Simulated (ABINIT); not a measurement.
# TiAs (P6_3/mmc) in ABINIT: notebook, part 2 of 2

ABINIT 10.8.3 (patched build).

**4. Band structure, LDA**

run.abi

```
ndtset 2

pp_dirpath "./"
pseudos "As.GGA_PBE-JTH.xml, Ti.GGA_PBE-JTH.xml"

acell 3.6801875022 3.6801875022 6.02366704 Angstrom
rprim
     1.0000000000     0.0000000000     0.0000000000
    -0.5000000000     0.8660254038     0.0000000000
     0.0000000000     0.0000000000     1.0000000000
ntypat 2
znucl 33 22
natom 4
typat 1 1 2 2
xred
     0.3333333333     0.6666666667     0.2500000000
     0.6666666667     0.3333333333     0.7500000000
     0.0000000000     0.0000000000     0.0000000000
     0.0000000000     0.0000000000     0.5000000000

ecut 489.804952 eV
pawecutdg 36.0

ixc 7

occopt 3
tsmear 0.05 eV

nstep 100

iomode 3
prtwf 0
prteig 0
prtebands 0
prtden1 1
prtvha1 1
prtvclmb1 1
prtpot1 1

kptopt1 1
ngkpt1 8 8 5
nshiftk1 1
shiftk1 0.0 0.0 0.0
nband1 33
tolvrs1 1.0e-9

iscf2 -2
getden2 1
nband2 39
nbdbuf2 4
tolwfr2 1.0e-11
kptopt2 -7
ndivsm2 6
prteig2 1
kptbounds2
     0.0000000000     0.0000000000     0.0000000000
     0.5000000000     0.0000000000     0.0000000000
     0.3333333333     0.3333333333     0.0000000000
     0.0000000000     0.0000000000     0.0000000000
     0.0000000000     0.0000000000     0.5000000000
     0.5000000000     0.0000000000     0.5000000000
     0.3333333333     0.3333333333     0.5000000000
     0.0000000000     0.0000000000     0.5000000000
```

Potentials or basis: JTH PAW PBE v2.0.

On the command line:

```console
$ abinit run.abi > log 2>&1
```

run.abo:

```text
.Version 10.8.3 of ABINIT
 DATASET    1 : space group P6_3/m m c (#194); Bravais hP (primitive hexag.)
================================================================================
 Values of the parameters that define the memory need for DATASET  1.
     intxc =       0    ionmov =       0      iscf =      17    lmnmax =      18
     lnmax =       6     mgfft =      45  mpssoang =       3    mqgrid =    3075
     natom =       4  nloc_mem =       2    nspden =       1   nspinor =       1
    nsppol =       1      nsym =      24    n1xccc =       1    ntypat =       2
    occopt =       3   xclevel =       1
       mpw =        1762          nfft =       40500          nkpt =          30
 PAW method is used; the additional fine FFT grid is defined by:
   mgfftf=        64    nfftf =    102400
================================================================================
================================================================================

 DATASET    2 : space group P6_3/m m c (#194); Bravais hP (primitive hexag.)
================================================================================
 Values of the parameters that define the memory need for DATASET  2.
     intxc =       0    ionmov =       0      iscf =      -2    lmnmax =      18
     lnmax =       6     mgfft =      45  mpssoang =       3    mqgrid =    3075
     natom =       4  nloc_mem =       2    nspden =       1   nspinor =       1
    nsppol =       1      nsym =      24    n1xccc =       1    ntypat =       2
    occopt =       3   xclevel =       1
       mpw =        1766          nfft =       40500          nkpt =          69
 PAW method is used; the additional fine FFT grid is defined by:
   mgfftf=        64    nfftf =    102400
================================================================================
================================================================================

--------------------------------------------------------------------------------
[... 1295 lines left out ...]
   0.26882    0.26882    0.27479    0.27479    0.30667    0.30830    0.30830    0.33171
   0.33171    0.39048    0.43570    0.47141    0.47141    0.48772    0.56110
 kpt#   2, nband= 39, wtk=  1.00000, kpt=  0.0455  0.0000  0.0000 (reduced coord)
  -1.80828   -1.80720   -1.01993   -1.01993   -1.01966   -1.01966   -1.01930   -1.01930
  -1.01923   -1.01919   -1.01893   -1.01892   -0.94858   -0.94853   -0.94793   -0.94742
  -0.94738   -0.93748   -0.19201   -0.11640    0.06060    0.17114    0.17239    0.22728
   0.26380    0.26509    0.26751    0.27551    0.30812    0.31130    0.31185    0.33162
   0.33477    0.39029    0.43374    0.46839    0.47337    0.49340    0.56331
 kpt#   3, nband= 39, wtk=  1.00000, kpt=  0.0909  0.0000  0.0000 (reduced coord)
  -1.80827   -1.80719   -1.01996   -1.01993   -1.01966   -1.01964   -1.01929   -1.01927
  -1.01923   -1.01918   -1.01894   -1.01891   -0.94875   -0.94859   -0.94787   -0.94756
  -0.94739   -0.93744   -0.18919   -0.11612    0.06418    0.16824    0.17309    0.22445
   0.25161    0.25364    0.25684    0.27763    0.30808    0.31546    0.31939    0.33135
[... 383 lines left out ...]
   0.20391    0.20391    0.28757    0.28757    0.29048    0.29048    0.32204    0.32204
   0.40254    0.40254    0.41488    0.41488    0.52692    0.52692    0.59517
 kpt#  68, nband= 39, wtk=  1.00000, kpt=  0.0256  0.0256  0.5000 (reduced coord)
  -1.80774   -1.80774   -1.01986   -1.01986   -1.01986   -1.01986   -1.01921   -1.01921
  -1.01904   -1.01904   -1.01904   -1.01904   -0.94800   -0.94800   -0.94796   -0.94796
  -0.94276   -0.94276   -0.16194   -0.16194    0.15004    0.15004    0.20311    0.20311
   0.20424    0.20424    0.28984    0.28984    0.29066    0.29066    0.31669    0.31669
   0.41167    0.41167    0.41534    0.41534    0.51465    0.51465    0.60833
 kpt#  69, nband= 39, wtk=  1.00000, kpt=  0.0000  0.0000  0.5000 (reduced coord)
  -1.80775   -1.80775   -1.01986   -1.01986   -1.01986   -1.01986   -1.01921   -1.01921
  -1.01904   -1.01904   -1.01904   -1.01904   -0.94795   -0.94795   -0.94795   -0.94795
  -0.94278   -0.94278   -0.16262   -0.16262    0.15077    0.15077    0.20434    0.20434
   0.20434    0.20434    0.29068    0.29068    0.29068    0.29068    0.31476    0.31476
   0.41547    0.41547    0.41547    0.41547    0.50970    0.50970    0.61434

== END DATASET(S) ==============================================================
================================================================================

 -outvars: echo values of variables after computation  --------
            acell      6.9545464711E+00  6.9545464711E+00  1.1383080979E+01 Bohr
           etotal1    -3.4563209057E+02
            fcart1     3.8717768791E-28 -1.3412228540E-28 -0.0000000000E+00
                      -5.4204876307E-28  4.4707428467E-29 -0.0000000000E+00
                       7.7435537582E-29  4.4707428467E-29 -0.0000000000E+00
                       7.7435537582E-29  4.4707428467E-29 -0.0000000000E+00
            rprim      1.0000000000E+00  0.0000000000E+00  0.0000000000E+00
                      -5.0000000000E-01  8.6602540380E-01  0.0000000000E+00
                       0.0000000000E+00  0.0000000000E+00  1.0000000000E+00
           strten1     2.3140190546E-04  2.3140190461E-04  1.9185592395E-04
                       0.0000000000E+00  0.0000000000E+00  0.0000000000E+00
           xangst     -2.8930166781E-16  2.1247572451E+00  1.5059167600E+00
                       1.8400937511E+00  1.0623786226E+00  4.5177502800E+00
                      -1.0214572250E-16 -1.7692158114E-16  0.0000000000E+00
                      -1.0214572250E-16 -1.7692158114E-16  3.0118335200E+00
             xred      3.3333333333E-01  6.6666666667E-01  2.5000000000E-01
                       6.6666666667E-01  3.3333333333E-01  7.5000000000E-01
                      -5.5511151231E-17 -5.5511151231E-17  0.0000000000E+00
                      -5.5511151231E-17 -5.5511151231E-17  5.0000000000E-01
 Calculation completed.
```

Hardware: 1 thread of Arm Neoverse V2, shared host.

Results:

```yaml
Free_energy: -9405.1283 eV
Pressure: -6.4 GPa
Band_gap_on_the_k_mesh: none (metal or under the smearing width)
Valence_electrons_inside_the_program's_atomic_spheres: As 12.77; Ti 10.20
```

Stress tensor (GPa, compression positive):
```
-6.81  0.00  0.00
 0.00 -6.81  0.00
 0.00  0.00 -5.64
```

Levels at the corners of the path, in eV from the Fermi level:
| point | band 24 | band 25 | band 26 | band 27 | band 28 | band 29 | band 30 | band 31 |
| --- | --- | --- | --- | --- | --- | --- | --- | --- |
| Γ | -1.34 | -0.23 | -0.23 | -0.06 | -0.06 | 0.80 | 0.85 | 0.85 |
| M | -2.96 | -2.89 | -1.51 | -1.38 | 0.55 | 1.03 | 1.04 | 1.28 |
| K | -3.08 | -3.08 | -2.23 | 0.27 | 0.86 | 0.86 | 0.98 | 0.98 |
| Γ | -1.34 | -0.23 | -0.23 | -0.06 | -0.06 | 0.80 | 0.85 | 0.85 |
| A | -1.98 | -1.98 | -1.98 | 0.37 | 0.37 | 0.37 | 0.37 | 1.02 |
| L | -2.54 | -2.29 | -2.29 | -0.31 | -0.31 | 1.19 | 1.19 | 1.53 |
| H | -3.78 | -2.65 | -2.65 | 0.22 | 0.22 | 0.94 | 0.94 | 1.79 |
| A | -1.98 | -1.98 | -1.98 | 0.37 | 0.37 | 0.37 | 0.37 | 1.02 |

Caveat: the PAW data sets were made with another functional, which shifts forces and pressure a little.
